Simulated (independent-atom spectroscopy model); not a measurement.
**Microprobe k-ratios of NbBr₄**

Material: NbBr₄, density 4.736 g/cm³ (from a cell in the Crystallography Open Database). k-ratios are calculated against notional pure-element standards by Monte Carlo with 8000 tracks; absorption is included, secondary fluorescence is not, and H to Be give no line.

Beam 20 keV at normal incidence, take-off angle 40°.

```csv
line,mass share (%),k-ratio,k / mass fraction,escaping fraction,mean depth (nm)
Nb Lα,22.5,0.133,0.59,0.44,590
Br Lα,77.5,0.733,0.95,0.61,610
```

Run: 0.66 s of CPU time on 1 thread of Intel(R) Xeon(R) Processor @ 2.60GHz (shared host), peak memory 0.87 GiB. The time includes the standards where they had not yet been cached.
